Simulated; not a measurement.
# LuNi2B2C

Computed with an electronic-structure code (plane waves, PAW, 420 eV cutoff): PBE, scalar-relativistic, collinear spin, 12×12×12 k-mesh, Gaussian smearing of 0.05 eV. The datasets are the program's generated set soft_2.

```
B C Lu Ni
1.0
    -1.73535    1.73535    5.27797
     1.73535   -1.73535    5.27797
     1.73535    1.73535   -5.27797
B C Lu Ni
2 1 1 2
Direct
  0.35862 0.35862 0.00000
  0.64138 0.64138 0.00000
  0.50000 0.50000 0.00000
  0.00000 0.00000 0.00000
  0.75000 0.25000 0.50000
  0.25000 0.75000 0.50000
```

The chain of runs began from a structure of the Materials Project database, expanded in volume; all values here are this work's own. Such entries can be computed or ordered models and not known phases.

Magnetic state: non-magnetic, site spin moments none.

**Question.** Which orbitals carry the states at the Fermi level, and how many states are there?

**Answer.** Within 0.1 eV of it: Ni 3d 49 %, Lu 5d 18 %, B 2p 17 % (shares among the projected shells). The Fermi level sits on a steep edge: the density of states is 2.2, 3.8 and 4.3 states/eV per cell at −0.1, 0 and +0.1 eV.

Density of states (tetrahedra, averaged over 0.5 eV; states/eV per cell of 6 atoms; energy in eV from the Fermi level; projections on Löwdin-orthogonalised atomic orbitals, summed over sites):

| E | total | Ni 3d up | Ni 3d down | Lu 4f up | Lu 4f down | B 2p | Lu 5d up | Lu 5d down |
| --- | --- | --- | --- | --- | --- | --- | --- | --- |
| -5.60 | 3.0 | 0.4 | 0.4 | 0.1 | 0.1 | 0.9 | 0.1 | 0.1 |
| -5.10 | 7.0 | 0.5 | 0.5 | 1.6 | 1.6 | 1.3 | 0.1 | 0.1 |
| -4.60 | 26.6 | 0.5 | 0.5 | 11.9 | 11.9 | 1.0 | 0.1 | 0.1 |
| -4.10 | 4.4 | 0.9 | 0.9 | 0.2 | 0.2 | 1.3 | 0.1 | 0.1 |
| -3.60 | 4.2 | 1.3 | 1.3 | 0.0 | 0.0 | 0.8 | 0.1 | 0.1 |
| -3.10 | 6.9 | 2.6 | 2.6 | 0.0 | 0.0 | 0.5 | 0.2 | 0.2 |
| -2.60 | 5.8 | 2.4 | 2.4 | 0.0 | 0.0 | 0.4 | 0.1 | 0.1 |
| -2.10 | 7.3 | 3.0 | 3.0 | 0.0 | 0.0 | 0.2 | 0.1 | 0.1 |
| -1.60 | 9.6 | 4.0 | 4.0 | 0.0 | 0.0 | 0.3 | 0.2 | 0.2 |
| -1.10 | 2.6 | 0.8 | 0.8 | 0.0 | 0.0 | 0.3 | 0.1 | 0.1 |
| -0.60 | 1.3 | 0.3 | 0.3 | 0.0 | 0.0 | 0.2 | 0.1 | 0.1 |
| -0.10 | 2.5 | 0.6 | 0.6 | 0.0 | 0.0 | 0.4 | 0.2 | 0.2 |
| 0.40 | 2.7 | 0.5 | 0.5 | 0.0 | 0.0 | 0.6 | 0.3 | 0.3 |
| 0.90 | 1.4 | 0.2 | 0.2 | 0.0 | 0.0 | 0.4 | 0.2 | 0.2 |
| 1.40 | 1.1 | 0.1 | 0.1 | 0.0 | 0.0 | 0.3 | 0.2 | 0.2 |
| 1.90 | 1.2 | 0.1 | 0.1 | 0.0 | 0.0 | 0.3 | 0.2 | 0.2 |
| 2.40 | 2.5 | 0.2 | 0.2 | 0.0 | 0.0 | 0.8 | 0.3 | 0.3 |
| 2.90 | 1.7 | 0.1 | 0.1 | 0.0 | 0.0 | 0.6 | 0.2 | 0.2 |
| 3.40 | 1.5 | 0.1 | 0.1 | 0.0 | 0.0 | 0.5 | 0.3 | 0.3 |
| 3.90 | 1.9 | 0.1 | 0.1 | 0.0 | 0.0 | 0.4 | 0.4 | 0.4 |
| 4.40 | 2.9 | 0.1 | 0.1 | 0.0 | 0.0 | 0.4 | 0.8 | 0.8 |
| 4.90 | 3.7 | 0.1 | 0.1 | 0.0 | 0.0 | 0.6 | 1.0 | 1.0 |

The calculation's cell holds 71 valence electrons, an odd number. Without magnetic order each band takes two, so one stays part-filled and the crystal must be a metal. (Only strong correlation, outside this picture, could make a Mott insulator of it.)

For elements this heavy, spin–orbit coupling would shift levels and gaps; it isn't included here.

The run behind this (6 atoms in its input, 2 SCF iterations) needed 86 s of wall time on 4 threads of Arm Neoverse V2, with a peak memory of 2 GiB. Launch command: `dft run input.yaml --threads 4 --pin off --max-ram 7168MiB --backend cpu --events-out ev --progress --plain --runs-dir out`. The host was shared, and the program was a development build.
